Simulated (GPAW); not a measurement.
Pt:

```
Pt
1.0
     2.76067    0.00000    0.00000
    -1.38033    2.39081    0.00000
     0.00000    0.00000    4.79213
Pt
2
Direct
  0.33333 0.66667 0.25000
  0.66667 0.33333 0.75000
```

This isn't the form of Pt at room conditions, which is fcc.

* Program: GPAW 26.7.0
* Task: relaxation of cell and atoms
* Functional: PBEsol
* Dispersion: D4
* Potentials or basis: PAW data sets generated in the run's folder for this functional
* Cutoff: 600 eV
* Basis: pw
* k mesh: 8 × 8 × 4
* Occupations: fermi-dirac, width 0.05 eV
* Spin: no spin polarisation

At the start: pressure -14.5 GPa; volume 15.81 Å³/atom.

Problem. How do energy, volume and symmetry change on relaxing?

Solution. Over 6 steps the energy falls by 47.7 meV/atom and the volume is 14.90 Å³/atom (-5.8 %); space group P6_3/mmc (No. 194, to 0.05 Å).

The path:
| step | energy change (eV) | largest force (eV/Å) | pressure (GPa) | volume (Å³) |
| --- | --- | --- | --- | --- |
| 1 | 0.0000 | 0.0000 | -14.53 | 31.63 |
| 2 | -0.0678 | 0.0000 | -7.45 | 30.67 |
| 3 | -0.0909 | 0.0000 | 1.12 | 29.72 |
| 4 | -0.0925 | 0.0000 | 0.41 | 29.78 |
| 5 | -0.0953 | 0.0000 | -0.44 | 29.84 |
| 6 | -0.0954 | 0.0000 | -0.14 | 29.80 |

Final structure:
```xyz
2
Lattice="2.7291 0.0000 0.0000 -1.3645 2.3634 0.0000 0.0000 0.0000 4.6209" Properties=species:S:1:pos:R:3 pbc="T T T"
Pt    0.0000    1.5756    1.1552
Pt    1.3645    0.7878    3.4657
```

Caveat: the real-space grid changes only in steps as the cell moves; pairwise dispersion overbinds metals, which lowers pressure and volume.

Run time: the PBEsol+D4 cell relaxation behind this (2 atoms in its input) took 1.7 min of wall time on one thread of Arm Neoverse V1. The host was shared with other jobs.
